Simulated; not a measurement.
All numbers below come from DFT PBE, scalar-relativistic, plane waves, PAW.

Cutoff 420 eV; k points 9×9×9 on the computed 4-atom cell (Γ-centred); Gaussian smearing, width 0.02 eV; no spin polarisation.

```yaml
crystal:
  lattice:
    - [1.67945, 0.96963, 4.92934]
    - [-1.67945, 0.96963, 4.92934]
    - [0.00000, -1.93926, 4.92934]
  atoms:
    - { symbol: Mg, position: [0.00000, 0.00000, 0.00000] }
    - { symbol: C, position: [0.50000, 0.50000, 0.50000] }
    - { symbol: N, position: [0.40341, 0.40341, 0.40341] }
    - { symbol: N, position: [0.59659, 0.59659, 0.59659] }
```

Task: Is this geometry at equilibrium? Which atom feels the largest force?

Result: It isn't. Atom 4 (N) feels (0.00, 0.00, -8.96) eV/Å, 8.957 eV/Å in size, and symmetry-related atoms feel the same size.

Task: Give all forces and the stress.

Result:
| atom | Fx | Fy | Fz |
| --- | --- | --- | --- |
| Mg1 | 0.000 | 0.000 | 0.000 |
| C2 | 0.000 | 0.000 | 0.000 |
| N3 | 0.000 | 0.000 | 8.957 |
| N4 | 0.000 | 0.000 | -8.957 |
Stress (GPa, compression positive):
```
  2.84   0.00   0.00
  0.00   2.84   0.00
  0.00   0.00 -80.74
```

Time and hardware: the PBE single point behind this (4 atoms in its input) took 5.5 s of wall time on one thread (processor not recorded). Launch command: `dft run input.yaml --threads 1 --pin off --max-ram 1331MiB --backend cpu --events-out ev --progress --plain --runs-dir out`. The program was a development build.
